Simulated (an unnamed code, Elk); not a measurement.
LaSb (Fm-3m): two all-electron programs compared

```yaml
crystal:
  lattice:
    - [0.00000, 3.24500, 3.24500]
    - [3.24500, 0.00000, 3.24500]
    - [3.24500, 3.24500, 0.00000]
  atoms:
    - { symbol: La, position: [0.00000, 0.00000, 0.00000] }
    - { symbol: Sb, position: [0.50000, 0.50000, 0.50000] }
```

Cell and positions are as listed in the database, not relaxed. Both programs use PBEsol, scalar-relativistic bands, a 8×8×8 mesh for the density and a 12×12×12 mesh for the levels. Elk 11.2.3 with local patches: APW+lo, RKmax 7.5, extra and conduction local orbitals on the fine mesh. The unnamed code: LAPW with a basis error target of 1 meV/atom.

How do the interband spectra along x compare, as means of ε₂ over windows of 3 eV (independent particles; Gaussian lines of σ = 0.15 eV in the unnamed code, Lorentzian lines of half width 0.11 eV in Elk)?

| window (eV) | Elk | unnamed code | unnamed code/Elk |
| --- | --- | --- | --- |
| 3 to 6 | 9.57 | 9.85 | 1.03 |
| 6 to 9 | 2.95 | 2.91 | 0.99 |
| 9 to 12 | 1.28 | 1.27 | 0.99 |
| 12 to 15 | 0.43 | 0.40 | 0.92 |
| 15 to 18 | 0.53 | 0.51 | 0.95 |
| 18 to 21 | 1.71 | 1.78 | 1.04 |
| 21 to 24 | 0.49 | 0.46 | 0.95 |
| 24 to 27 | 0.31 | 0.31 | 0.99 |

Lorentzian tails move some weight between windows, most of all next to a gap or a strong peak.

Known limits: these sums move with the mesh, by several per cent and more for small sheets; Fermi surface not resolved by the mesh.

Wall time with 2 atoms in the input: PBEsol band structure in the unnamed code, 76 s, on one thread of Intel Xeon Platinum 8375C (Ice Lake). Time covers all that its run computed. The hosts were shared, so the times are rough. The unnamed code was a development build.
